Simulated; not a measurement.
## Run record: CuSe2

System: CuSe2, an experimental structure (space group Pnnm); the cell holds 6 atoms. Source: COD entry 9012554; the sample's temperature and pressure aren't taken into account, and it need not be the stable phase.

Theory: DFT, PBE+U, PAW, plane waves, scalar-relativistic (development build ahead of 0.2.0).

The input:

```yaml
crystal:
  lattice:
    - [5.0226, 0.0, 0.0]
    - [0.0, 6.1957, 0.0]
    - [0.0, 0.0, 3.7468]
  atoms:
    - { symbol: Cu, position: [0.0, 0.0, 0.0] }
    - { symbol: Cu, position: [0.5, 0.5, 0.5] }
    - { symbol: Se, position: [0.1835, 0.3849, 0.0] }
    - { symbol: Se, position: [0.8165, 0.6151, 0.0] }
    - { symbol: Se, position: [0.6835, 0.1151, 0.5] }
    - { symbol: Se, position: [0.3165, 0.8849, 0.5] }
hamiltonian:
  xc: pbe
  pseudopotentials: { kind: paw }
  hubbard: { sites: [{ species: Cu, l: d, u_eff: 2.4 }] }
basis:
  ecutwfc: 420
kpoints:
  mp_grid: { grid: [4, 4, 6] }
scf:
  occupations: { method: fermi_dirac, width: 0.1 }
  lower_state_search: "off"
output:
  forces: true
  stress: true
  write_density: true
  write_potential: true
  elf: true
  volumetric_format: npy
```

The run was started with:
```sh
dft run input.yaml --threads 2 --pin off --max-ram 5120MiB --backend cpu --events-out ev --progress --plain --runs-dir out
```

Program output, abridged:

```
Cu: projections on atomic orbitals take those of the free atom [Ne] 3s2 3p6 3d10 4s1, of charge +0.00 (hamiltonian.pseudopotentials.projection_atoms); the dataset's partial waves leave at most 2.0e-6 of an orbital's norm unspanned inside its sphere
Se: projections on atomic orbitals take those of the free atom [Ar] 3d10 4s2 4p4, of charge +0.00 (hamiltonian.pseudopotentials.projection_atoms); the dataset's partial waves leave at most 2.3e-6 of an orbital's norm unspanned inside its sphere
Pseudopotentials: kind: paw
Pseudopotential: Cu, paw, valence charge 19, recommended cutoff 420 eV (normal), Cu.paw
Pseudopotential: Se, paw, valence charge 16, recommended cutoff 420 eV (normal), Se.paw
Functional definition: PBE
Crystal: 6 atoms, lattice volume = 116.595 Å³
Basis set: ecut = 420 eV, 2293 PW (Γ), exchange–correlation on 72×90×54 points (8 copies of the dense FFT grid, shifted against one another)
Bands: 62, of which v1, the nominal top of the filled ones, is band 51 counted from 1 (50 counted from 0)
Symmetry: 8 space group operations
Space group: Pnnm (ITA 58), of the structure as read, at distance tolerance 4.9e-5 Å
k-points: 36 of 96
Non-local potential: Cu, projectors of the file, l = 0: 3, l = 1: 2, l = 2: 3, l = 3: 1
Non-local potential: Se, projectors of the file, l = 0: 2, l = 1: 2, l = 2: 3, l = 3: 1
Initial density: superposition of atomic densities (chi_scale 0.1, normalization cell, long waves of neutral atoms under a Hubbard term (reshape's long-wave potential 0.00 eV rms, cloud 2.52 Å wide))
Initial wavefunctions: pseudopotential atomic-orbital guess
Functional: x = pbe(κ = 0.804, μ = 0.2195149727645171), c = pbe(β = 0.06672455060314922)
SCF iter   1: F=—  HF=-35128.268272 eV  |F-HF|=—  |Δ(HF+E_count)|=         —  Δρ=7.18e-2  dr2=7.18e0  ethr=3.10e-3  ⟨swp⟩=5.1  Hψ=7256  notcnv=0  defer=19
preconditioner: auto → Kerker (q_TF=auto, 2.668 Å⁻¹)  [metal: Δε(μ)=0.095 eV  Ē_g=11.147 eV  σ=0.100 eV  W_gap=0.23  n_scr=38 (ndim 8)  ℏωp=23.3 eV  f_vac=0.005  D(μ)=2.50/eV (n_scr^D=14)]
SCF iter   2: F=—  HF=-35127.119961 eV  |F-HF|=—  |Δ(HF+E_count)|=    1.15e0  Δρ=4.77e-2  dr2=1.56e0  ethr=3.10e-3  ⟨swp⟩=3.0  Hψ=4824  notcnv=0  defer=126
SCF iter   3: F=—  HF=-35126.729247 eV  |F-HF|=—  |Δ(HF+E_count)|=   3.91e-1  Δρ=2.18e-2  dr2=1.08e0  ethr=1.53e-3  ⟨swp⟩=2.1  Hψ=4716  notcnv=0  defer=117
SCF iter   4: F=—  HF=-35126.545623 eV  |F-HF|=—  |Δ(HF+E_count)|=   1.84e-1  Δρ=1.40e-2  dr2=1.76e-1  ethr=1.06e-3  ⟨swp⟩=2.7  Hψ=2929  notcnv=0  defer=117
SCF iter   5: F=—  HF=-35126.541300 eV  |F-HF|=—  |Δ(HF+E_count)|=   4.32e-3  Δρ=2.86e-3  dr2=2.10e-2  ethr=1.72e-4  ⟨swp⟩=2.1  Hψ=4418  notcnv=0  defer=112
SCF iter   6: F=—  HF=-35126.522943 eV  |F-HF|=—  |Δ(HF+E_count)|=   1.84e-2  Δρ=4.30e-3  dr2=1.84e-2  ethr=2.06e-5  ⟨swp⟩=2.0  Hψ=3679  notcnv=0  defer=112
SCF iter   7: F=—  HF=-35126.521444 eV  |F-HF|=—  |Δ(HF+E_count)|=   1.50e-3  Δρ=9.02e-4  dr2=1.10e-3  ethr=1.81e-5  ⟨swp⟩=2.0  Hψ=2597  notcnv=0  defer=112
SCF iter   8: F=—  HF=-35126.521684 eV  |F-HF|=—  |Δ(HF+E_count)|=   2.40e-4  Δρ=2.27e-4  dr2=1.20e-4  ethr=1.08e-6  ⟨swp⟩=2.0  Hψ=2807  notcnv=0  defer=112
SCF iter   9: F=—  HF=-35126.521733 eV  |F-HF|=—  |Δ(HF+E_count)|=   4.84e-5  Δρ=9.40e-5  dr2=1.32e-5  ethr=1.17e-7  ⟨swp⟩=2.0  Hψ=2954  notcnv=0  defer=112
SCF iter  10: F=—  HF=-35126.521736 eV  |F-HF|=—  |Δ(HF+E_count)|=   3.47e-6  Δρ=2.49e-5  dr2=9.06e-7  ethr=1.30e-8  ⟨swp⟩=2.0  Hψ=2958  notcnv=0  defer=112
SCF iter  11: F=-35126.521737 eV  HF=-35126.521736 eV  |F-HF|=6.02e-9  |Δ(HF+E_count)|=   4.38e-7  Δρ=5.18e-6  dr2=4.39e-8  ethr=9.80e-11  ⟨swp⟩=12.7  Hψ=16835  notcnv=0
the last iteration of the SCF fills more bands at one k-point than at another: 49 at k=0 and 52 at k=2 (a band counts as filled where it holds over half of its capacity, the bands of one level by their mean; [...]
SCF 1 converged in 11 iterations: F = -35126.521737 eV  dr2 = 4.39e-8
  greatest PAW one-centre occupation: 1.000 electrons in one spin orbital (limit 2), on the Cu atom at site 0 (counted from 0), in its partial waves of l = 0
SCF converged after 11 iterations
Free energy (F): -35126.521737 eV
Harris-Foulkes:  -35126.521736 eV  (|F-HF|=6.02e-9)
Internal energy: -35126.434167 eV  (E = F + TS)
E sigma→0 (E₀):  -35126.477952 eV
Entropy (-TS):   -0.087569 eV (-14.595 meV/atom)
Fermi energy:    10.724310 eV
--- Per-component energies (eV) ---
  E_band       = -2353.270312
  E_kinetic    = 1072.125428
  E_local      = -19052.662179  (includes V_loc(G=0)·N_el)
  E_nonlocal   = -1582.628308
  E_hartree    = 8954.985668
  E_xc         = -593.164138
  E_vxc        = -620.289702  (∫ρ·V_xc dr)
  E_hubbard    = 0.607018  (on-site DFT+U / exact-exchange correction)
  E_vhub       = -22.152298  (the Hubbard potential's part of the band-sum identity)
  E_paw        = -10987.076125  (= ΣΔE_a)
  E_vpaw       = -57.648793  (= ΣTr[D̂ρ^β])
  E_aug_tail   = -0.001830  (compensation charges beyond the density's cutoff)
  E_ewald      = -12938.619701
  E_smearing   = -0.087569  (= −TS)
  E_closure    = -0.000000  (closes the sum)
  Σ components = -35126.521737   (vs F -35126.521737, Δ=0.00e0)
--- Forces (eV/Å), atoms counted from 1 ---
  atom   1  Cu     0.00000000     0.00000000     0.00000000
  atom   2  Cu     0.00000000     0.00000000     0.00000000
  atom   3  Se     0.20362305    -0.10093647     0.00000000
  atom   4  Se    -0.20362305     0.10093647     0.00000000
  atom   5  Se     0.20362305     0.10093647     0.00000000
  atom   6  Se    -0.20362305    -0.10093647    -0.00000000
  max |Σ_I F_I| component: 0.00e0 eV/Å
--- Stress (GPa, compression-positive) ---
        2.958149      -0.000000      -0.000000
       -0.000000       2.968202       0.000000
       -0.000000       0.000000       2.454926
  P = ⅓ Tr σ = 2.7938 GPa (27.938 kbar)
--- Band table (eV; the first three rows and the last of 36) ---
k-point 0: bands = ["-101.2123", "-101.2122", "-58.6285", "-58.6285", "-58.6222", "-58.6222", "-58.5711", "-58.5711", "-37.6785", "-37.6779", "-37.5998", "-37.5991", "-37.5837", "-37.5835", "-37.5830", "-37.5826", "-37.5705", "-37.5703", "-37.5543", "-37.5540", "-37.4365", "-37.4362", "-37.4360", "-37.4357", "-37.4338", "-37.4331", "-37.4326", "-37.4322", "-4.9374", "-3.7423", "-1.4053", "-1.0287", "4.3613", "5.3849", "5.5135", "6.2317", "6.4180", "6.7565", "6.7886", "7.3204", "7.3579", "7.4032", "7.4301", "7.4302", "7.4528", "7.5508", "7.5889", "8.7490", "9.1583", [...]
k-point 1: bands = ["-101.2123", "-101.2123", "-58.6286", "-58.6286", "-58.6222", "-58.6222", "-58.5711", "-58.5711", "-37.6784", "-37.6779", "-37.5997", "-37.5991", "-37.5837", "-37.5835", "-37.5830", "-37.5827", "-37.5705", "-37.5703", "-37.5543", "-37.5541", "-37.4365", "-37.4360", "-37.4360", "-37.4355", "-37.4338", "-37.4332", "-37.4324", "-37.4321", "-4.7932", "-3.7260", "-1.3239", "-0.9922", "4.5848", "5.3946", "5.4995", "5.9562", "6.4063", "6.4528", "6.7664", "7.1079", "7.1329", "7.2833", "7.4078", "7.4289", "7.4576", "7.7252", "7.8497", "8.6340", "9.0049", [...]
k-point 2: bands = ["-101.2123", "-101.2122", "-58.6287", "-58.6287", "-58.6222", "-58.6222", "-58.5711", "-58.5711", "-37.6783", "-37.6780", "-37.5996", "-37.5993", "-37.5835", "-37.5835", "-37.5831", "-37.5830", "-37.5704", "-37.5703", "-37.5543", "-37.5541", "-37.4364", "-37.4361", "-37.4356", "-37.4353", "-37.4338", "-37.4335", "-37.4321", "-37.4319", "-4.4216", "-3.7631", "-1.1327", "-0.9341", "4.8160", "5.1009", "5.3093", "5.8059", "6.2776", "6.5416", "6.5627", "6.5930", "6.9028", "7.3194", "7.3913", "7.4200", "7.7519", "7.9271", "8.0013", "8.3091", "9.3005", [...]
k-point 35: bands = ["-101.2123", "-101.2123", "-58.6288", "-58.6288", "-58.6222", "-58.6222", "-58.5711", "-58.5711", "-37.6782", "-37.6782", "-37.5998", "-37.5998", "-37.5833", "-37.5833", "-37.5832", "-37.5832", "-37.5699", "-37.5699", "-37.5543", "-37.5543", "-37.4365", "-37.4365", "-37.4349", "-37.4349", "-37.4334", "-37.4334", "-37.4323", "-37.4323", "-3.7991", "-3.7991", "-1.3546", "-1.3546", "4.7718", "4.7718", "4.8774", "4.8774", "6.7258", "6.7258", "6.7494", "6.7494", "7.3569", "7.3569", "7.4437", "7.4437", "7.5866", "7.5866", "7.9608", "7.9608", "10.0824", [...]
```

A static U favours moments and orbital order; the result depends on U and need not be the measured state.

The run took 9.8 s on 2 threads of Intel(R) Xeon(R) Platinum 8488C (Sapphire Rapids), with other jobs on the host, peak memory 0.69 GiB.
